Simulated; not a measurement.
ScAl under strain

The calculation used DFT PBE, scalar-relativistic, plane waves, PAW. Run with 420 eV cutoff, 12×12×12 k-mesh, Gaussian smearing of 0.10 eV, no spin polarisation.

Starting point, cell and atoms relaxed:

```
Sc Al
1.0
     3.37910    0.00000    0.00000
     0.00000    3.37910    0.00000
     0.00000    0.00000    3.37910
Sc Al
1 1
Direct
  0.50000 0.50000 0.50000
  0.00000 0.00000 0.00000
```

Deformation: all cell vectors scaled alike, the atoms relaxed, all within the symmetry that the strain leaves. Energies are extrapolated to zero smearing.

| strain (%) | ΔE (meV/atom) | a (Å) | b (Å) | c (Å) |
| --- | --- | --- | --- | --- |
| -6.0 | 178.8 | 3.176 | 3.176 | 3.176 |
| -4.0 | 74.3 | 3.244 | 3.244 | 3.244 |
| -2.0 | 17.2 | 3.312 | 3.312 | 3.312 |
| +0.0 | 0.0 | 3.379 | 3.379 | 3.379 |
| +2.0 | 15.8 | 3.447 | 3.447 | 3.447 |
| +4.0 | 59.0 | 3.514 | 3.514 | 3.514 |
| +6.0 | 124.8 | 3.582 | 3.582 | 3.582 |

**Question.** What stiffness (1/V) d²E/dε² at zero strain does a cubic fit over all points give?

**Answer.** A cubic fit gives (1/V) d²E/dε² = 701 GPa at zero strain (nine times the bulk modulus at fixed shape).

Timing: 7 of the runs behind this (PBE single point; inputs of 2 atoms) needed 1.6 to 2 s of wall time each (median 1.9 s), on one thread (processor not recorded). The program was a development build.
